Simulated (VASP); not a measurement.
Runs of VASP 6.6.1 on NdBRh3. Symmetry: Pm-3m, No. 221, cubic system. The conventional cell has a = 4.210 Å, b = 4.210 Å, c = 4.210 Å, α = 90.00°, β = 90.00°, γ = 90.00°. Nd (site symmetry m-3m) is surrounded by 12 Rh at 2.98 Å. Around Rh (site symmetry 4/mmm) lie 2 B at 2.10 Å. B (site symmetry m-3m) has 6 Rh at 2.10 Å as nearest neighbours. 

| task | potentials or basis | cell | cutoff (eV) | gap on the mesh (eV) | pressure (GPa) | moment (μB) | relaxed volume (Å³/atom) |
| --- | --- | --- | --- | --- | --- | --- | --- |
| band structure | VASP PAW PBE potentials, release 64 (Nd, Rh_pv, B_s) | as given | 400 | - | - | (a) | - |
| band structure | VASP PAW PBE potentials, release 64 (Nd_3, Rh_pv, B), 4f in core | as given | 600 | - | 5.6 | 0.00 | - |
| relaxation of cell and atoms | VASP PAW PBE potentials, release 64 (Nd, Rh_pv, B_s) | relaxed | 480 | none | 0.1 | 0.00 | 15.03 |
| relaxation of cell and atoms | VASP PAW PBE potentials, release 64 (Nd_3, Rh_pv, B), 4f in core | relaxed | 680 | none | 0.0 | 0.00 | 15.38 |

Alike in all rows: level PBE; spin collinear, ferromagnetic start; k mesh 6 × 6 × 6; smearing fermi-dirac 0.05 eV.

Problem. Estimate the missing entries.

Solution. (a) 0.02.

Caveats: the magnetic or orbital state may not be the lowest; spin-orbit coupling is left out, which moves the levels of the heavy elements; without U or exact exchange the f levels are misplaced, which can close gaps and shift moments and volumes (some runs); the 4f electrons are frozen in the core as for a trivalent ion, so they carry no moment and show no levels (some runs); the cutoff is under 1.25 times the usual one of these potentials, so pressure, stress and relaxed cells hold a basis-set (Pulay) error (some runs).

A k mesh can miss the band edges, and the runs leave out spin-orbit coupling on Nd, Rh.

A gap of «none» marks a metal or a gap under the smearing width.

The runs don't all hold the same shells in valence.

Wall-clock times with 5 atoms in the input: PBE cell relaxation (2 runs), 7.7 to 14 min each; PBE band structure (2 runs), 6.9 to 15 min each. They ran on one MPI rank of Intel Xeon Platinum 8488C (Sapphire Rapids). Launch command: `mpirun -np 1 vasp_std > vasp.out`. Each time covers all that its run computed. The hosts were shared, so the times are rough.
